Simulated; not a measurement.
# Debugging a calculation of AlCu

Someone meant to compute AlCu with PBE, plane waves and PAW and wrote this input.

```yaml
crystal:
  lattice:
    - [6.0326693261, -2.0525, 0.0]
    - [6.0326693261, 2.0525, 0.0]
    - [-3.9605040429, 0.0, 5.6660371475]
  atoms:
    - { symbol: Al, position: [0.5, 0.5, 0.5] }
    - { symbol: Al, position: [0.155, 0.155, 0.853] }
    - { symbol: Al, position: [0.845, 0.845, 0.147] }
    - { symbol: Al, position: [0.382, 0.382, 0.777] }
    - { symbol: Al, position: [0.618, 0.618, 0.223] }
    - { symbol: Cu, position: [0.0, 0.0, 0.0] }
    - { symbol: Cu, position: [0.256, 0.256, 0.272] }
    - { symbol: Cu, position: [0.744, 0.744, 0.728] }
    - { symbol: Cu, position: [0.109, 0.109, 0.446] }
    - { symbol: Cu, position: [0.891, 0.891, 0.554] }
basis:
  ecutwfc: 420
kpoints:
  mp_grid: { grid: [10, 10, 10] }
hamiltonian:
  xc: pbe
  hubbard: { sites: [{ species: Fe, l: d, u_eff: 4.0 }] }
scf:
  occupations: { method: gaussian, width: 0.1 }
output:
  forces: true
  stress: true
  eigenvalues: true
```

Command:

```bash
dft run input.yaml --threads 2 --pin off --max-ram 5120MiB --backend cpu --events-out ev --progress --plain --runs-dir out
```

Output, shortened:

```text
Error: inconsistent input (hamiltonian.hubbard.sites[].species, crystal.atoms): hamiltonian.hubbard: Fe is not a species of this cell
```

**Question.** What is the cause?
A. A relaxation cut at too few steps
B. Lattice vectors converted from bohr twice
C. Starting moments far too small
D. Too few SCF iterations allowed
E. A Hubbard U on a species that isn't in the cell

**Answer.** E. The entry names no atom of the cell. The cure is the entry removed.

Mended input, as a difference:

```diff
 hamiltonian:
-  hubbard: { sites: [{ species: Fe, l: d, u_eff: 4.0 }] }
```

With the mended input the run converges and gives a pressure of 0.67 GPa, a largest force of 0.591 eV/Å, no gap.

The mended run took 44 s on 2 threads of Intel(R) Xeon(R) 6975P-C (Granite Rapids) (shared host), peak memory 1.7 GiB.